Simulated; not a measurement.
## Sensitivity of the gradients in CaZnSi2O6 to the input

Cell: a refined structure from the COD, atoms as given.

Space group C2/c (No. 15); a = 9.7955, b = 8.9781, c = 5.2510 Å, β = 106.03°.

```csv
site,Wyckoff,site symmetry,x,y,z
Ca,4e,2,0.5000,0.7991,0.7500
Zn,4e,2,0.5000,0.4055,0.7500
Si,8f,1,0.2865,0.0926,0.7295
O9,8f,1,0.1166,0.0888,0.6442
O13,8f,1,0.3603,0.2480,0.8220
O17,8f,1,0.3501,0.0188,0.4937
```

One atom of each set is listed; the run and its k-mesh use a cell of 20 atoms with edges of 6.64, 6.64, 5.25 Å.

Reference run. All values are calculated (DFT, PBE, plane waves and PAW, scalar-relativistic, 420 eV cutoff, Γ-centred 4×4×5 k-points, Fermi–Dirac smearing 0.02 eV), not measured.

Question: The input is changed as follows: `basis.ecutrho_ratio`: not typed → 1; `scf.max_iter`: not typed → 75. What happens to V_zz (10²¹ V/m²) and η?

Answer: 

```csv
site,V_zz reference,η reference,V_zz changed,η changed
Ca,4.02,0.87,4.37,0.53
Zn,-1.60,0.78,-1.74,0.70
Si,-4.55,0.50,-4.33,0.55
O9,4.76,0.49,4.32,0.73
O13,5.84,0.10,5.87,0.05
O17,7.86,0.22,7.10,0.20
```

The largest change of V_zz is on O17, from 7.86 to 7.10. In per cent, |V_zz| changes by +9 on Ca, +9 on Zn, -5 on Si, -10 to +1 on O (all sites that start above 0.5). Where |V_zz| stays above 0.1, η moves most on Ca, from 0.87 to 0.53. Its pressure is 12 GPa, against 7 GPa in the reference run. SCF iterations: 8 and 9. New warnings: cutoff below recommended. The changed input holds a density cutoff far too low, so its numbers aren't properties of the crystal.

On the reference run: At this cell the PBE pressure is 7 GPa, so with PBE the cell would grow if it were relaxed. The largest force is 0.6 eV/Å, so the atoms aren't at the calculated equilibrium and relaxing them would move these values.

Timing: of two timed runs behind this (inputs of 20 atoms), the shorter took 35 s of wall time and the longer 53 s, on one thread of Intel Xeon Platinum 8488C (Sapphire Rapids). Launch command: `dft run input.yaml --threads 1 --pin off --max-ram 3072MiB --backend cpu --events-out ev --progress --plain --runs-dir out`. The hosts were shared, so the times are rough. The program was a development build.
